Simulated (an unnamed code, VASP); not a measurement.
# Two plane-wave programs on Cr

The input INCAR:

```
PREC = Accurate ; ENCUT = 520
EDIFF = 1E-6 ; ISMEAR = 0
SIGMA = 0.1 ; LREAL = F
LASPH = T ; NELM = 80
ALGO = Normal ; ISIF = 2
LWAVE = F ; LCHARG = T
GGA = PE ; LELF = T
LVHAR = T ; NBANDS = 12
```

File KPOINTS:

```
regular mesh
0
Gamma
  20 20 20
```

The input POSCAR:

```
Cr
1.0
   -1.4380140894      1.4380140894      1.4380140894
    1.4380140894     -1.4380140894      1.4380140894
    1.4380140894      1.4380140894     -1.4380140894
Cr
1
Direct
    0.0000000000      0.0000000000      0.0000000000
```

Input for the unnamed code:

```yaml
crystal:
  lattice:
    - [-1.4380140894, 1.4380140894, 1.4380140894]
    - [1.4380140894, -1.4380140894, 1.4380140894]
    - [1.4380140894, 1.4380140894, -1.4380140894]
  atoms:
    - { symbol: Cr, position: [0.0, 0.0, 0.0] }
basis:
  ecutwfc: 420
kpoints:
  mp_grid: { grid: [20, 20, 20] }
hamiltonian:
  xc: pbe
scf:
  occupations: { method: gaussian, width: 0.1 }
output:
  forces: true
  stress: true
  eigenvalues: true
```

Alike in both runs: task single point; functional PBE; k mesh 20 × 20 × 20; occupations gaussian, width 0.1 eV; no spin polarisation.

```csv
,VASP,unnamed code
version,VASP 6.6.1,unnamed code
potentials or method,"VASP PAW PBE potentials, release 64 (Cr_pv)","scalar-relativistic, plane waves, PAW"
plane-wave cutoff (eV),520,420
valence electrons in the cell,12,14
```

|  | VASP | unnamed code | unnamed code less VASP |
| --- | --- | --- | --- |
| gap on the k mesh at the Fermi level (eV) | none | none | - |
| pressure (GPa) | -7.6 | -7.2 | +0.46 |

A gap of «none» marks a metal or a gap that the smearing closes. The two sets of potentials don't hold the same shells in valence.

Caveats: the run has no spin polarisation. Spin polarisation is off, so any magnetic state and its effect on volume and gap are missing.

Run times:

- unnamed code: 2.5 s of wall time on 1 thread (processor not recorded), started by `dft run input.yaml --threads 1 --pin off --max-ram 2560MiB --backend cpu --events-out ev --progress --plain --runs-dir out`.

Each time is that of a single run on a host shared with other jobs, which can slow it. A run may also have computed things that aren't shown. The unnamed code was a development build.
